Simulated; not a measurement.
## Ge on an Al site + Al on a Ge site in GdAlGe

All numbers are calculated (PBEsol, collinear spin, no spin-orbit coupling; PAW set soft_2, 420 eV, k-mesh 3×3×3), not measured.

The relaxed host crystal (no gap at this level of theory):

```xyz
6
Lattice="2.0206 -5.2054 0.0000 2.0206 5.2054 0.0000 0.0000 0.0000 5.7519" Properties=species:S:1:pos:R:3 pbc="T T T"
Al    0.0000    0.0000    2.8760
Al    0.0000    0.0000    0.0000
Gd    2.0206   -1.9715    1.4380
Gd    2.0206    1.9715    4.3140
Ge    2.0206    1.0970    1.4380
Ge    2.0206   -1.0970    4.3140
```

Supercell of 24 atoms, rows of the matrix [[0,1,1],[0,1,-1],[-2,-2,0]] times the cell vectors; Ge on an Al site at (0.000, 0.000, 0.500); Al on a Ge site at (0.395, 0.605, 0.250) in fractions of the cell above. Atoms are relaxed at the host's cell, from a start shaken by 0.03 Å near the defect.

Distances from the Ge atom (Å), by shell of the perfect crystal:

```csv
shell,perfect crystal,"relaxed, charge 0"
2 Ge,2.71,2.79 (2.75 to 2.83)
1 Al,2.71,2.67
1 Ge,2.71,2.76
2 Al,2.88,2.91 (2.90 to 2.92)
```

```tsv
charge	moment of the cell (μB)	gap of the cell on the mesh (eV)
0	55.90	0.00
```

At charge 0 the unpaired electrons sit on atoms with moments (μB): 8 Gd of 6.94.

Formation energy of the neutral defect: 1.04 eV; no atoms are exchanged with the outside, so it hangs on no chemical potential.

Caveats: Gd without a U keeps its half-filled shell, but its 4f levels lie too near the Fermi level; open f or d shells may hold a state above the lowest; small supercell, so energies and levels can be off by tenths of an eV; one random start near the defect, so other minima are possible.

Wall-clock times, where recorded: PBEsol single point (24 atoms), 37 s; PBEsol cell relaxation (6 atoms), 51 s; PBEsol relaxation (24 atoms), 5.2 min. They ran on 8 threads of Arm Neoverse V2. Launch command: `dft run input.yaml --threads 8 --pin off --max-ram 14336MiB --backend cpu --events-out ev --progress --plain --runs-dir out`. This isn't a like-for-like benchmark. The machines were shared, so the times are rough. The program was a development build.
